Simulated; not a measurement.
# What strain does to MgTe (F-43m)

MgTe (F-43m) from a database structure, relaxed with r2SCAN in a PAW code. The symmetry is F-43m (No. 216, cubic); conventional cell a = 6.466 Å, 33.80 Å³ an atom. Mg is surrounded by 4 Te at 2.80 Å; Te is surrounded by 4 Mg at 2.80 Å.

The axes x, y and z are those of this cell:
```
CELL_PARAMETERS angstrom
0.00000 3.23312 3.23312
3.23312 0.00000 3.23312
3.23312 3.23312 0.00000
ATOMIC_POSITIONS crystal
Mg 0.00000 0.00000 0.00000
Te 0.75000 0.75000 0.75000
```

Unstrained: With PBE the gap is 2.416 eV and direct, at Γ. r2SCAN gives a direct gap of 3.104 eV at Γ. With HSE06 the gap is 3.267 eV and direct, at Γ. Meshes: PBE 8×8×8, r2SCAN 8×8×8, HSE06 6×6×6. Strains are changes of length per length. After each strain the atoms were relaxed again with r2SCAN within the symmetry that the strain leaves, so tilts or polar shifts that break it weren't tested; points keep the names that they have in the unstrained zone. Spin-unpolarised throughout; all numbers are computed.

Changes of the least gap in eV (an overlap counts as a negative gap):
```json
{"strain": "uniaxial -3.79 % along y", "volume change (%)": "-3.8", "space group": "I-4m2", "PBE": "+0.099", "r2SCAN": "-0.066", "HSE06": "+0.108", "energy rise, r2SCAN (meV/atom)": "7.3"}
{"strain": "isotropic -5.98 % on every length", "volume change (%)": "-16.9", "space group": "F-43m", "PBE": "+0.118", "r2SCAN": "-0.171", "HSE06": "-0.017", "energy rise, r2SCAN (meV/atom)": "153.2"}
```

Uniaxial -3.79 % along y, other directions held. HSE06: the gap goes from 3.267 to 3.375 eV (+0.108 eV); the edges move from Γ to Γ → X [(-1/2, 0, -1/2)]; least and direct gap lie within 0.04 eV, so its kind isn't settled; with r2SCAN the top three valence levels at Γ, degenerate before, become 1+2 from the top over 105 meV. Stress change with r2SCAN, compression positive: xx +1.37, yy +1.87, zz +1.37 GPa.

Isotropic -5.98 % on every length. HSE06: the gap goes from 3.267 to 3.250 eV (-0.017 eV); it turns from direct (Γ) to indirect (Γ → X). Stress change with r2SCAN, compression positive: xx +10.09, yy +10.09, zz +10.09 GPa.

Spin-orbit coupling is left out, which matters wherever the heavy atoms make up the band edges.

The meshes of the hybrids are coarse, so their gaps aren't converged to the digits shown.

The splittings at Γ are without spin-orbit coupling, which regroups them where it is of like size or larger.

Wall-clock times with 2 atoms in the input: PBE single point (3 runs), 1.1 to 2.5 s each; r2SCAN single point (3 runs), 2.4 to 4.5 s each; HSE06 single point (3 runs), 27 to 60 s each. They ran on 4 threads of Arm Neoverse V2 or Intel Xeon Platinum 8259CL (Skylake/Cascade Lake). Launch command: `dft run input.yaml --threads 4 --pin off --max-ram 5529MiB --backend cpu --events-out ev --progress --plain --runs-dir out`. The times give a sense of scale, and aren't a controlled comparison. The hosts were shared, and the program was a development build.
